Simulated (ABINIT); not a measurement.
Crystal: BeSe.

```
Se Be
1.0
     0.00000    2.53500    2.53500
     2.53500    0.00000    2.53500
     2.53500    2.53500    0.00000
Se Be
1 1
Direct
  0.75000 0.75000 0.75000
  0.00000 0.00000 0.00000
```

Base run:

* Program: ABINIT 10.8.3 (patched build)
* Functional: PBE
* Potentials or basis: JTH PAW PBE v2.0
* Cutoff: 517 eV
* k mesh: 9 × 9 × 9
* Occupations: fermi-dirac, width 0.05 eV
* Spin: spin-orbit coupling, no magnetisation

Its results: band gap on the k mesh 2.46 eV, indirect (least direct gap 4.56 eV); pressure 5.4 GPa.

Problem. The run is repeated on the same cell with these changes: spin from spin-orbit coupling, no magnetisation to no spin polarisation. What comes out?

Solution. Band gap on the k mesh 2.61 eV, indirect (least direct gap 4.71 eV); pressure 5.4 GPa.

Spin-orbit coupling splits the band edges, which narrows the gap.

Caveats: the mesh misses the band edges, which the band path finds closer together.

Wall time of the runs with 2 atoms in the input: PBE band structure, 32 s; PBE band structure with spin-orbit coupling, 2.7 min. They ran on one thread of Arm Neoverse V1. Launch command: `abinit run.abi > log 2>&1`. Each time covers all that its run computed. The hosts were shared, so the times are rough.
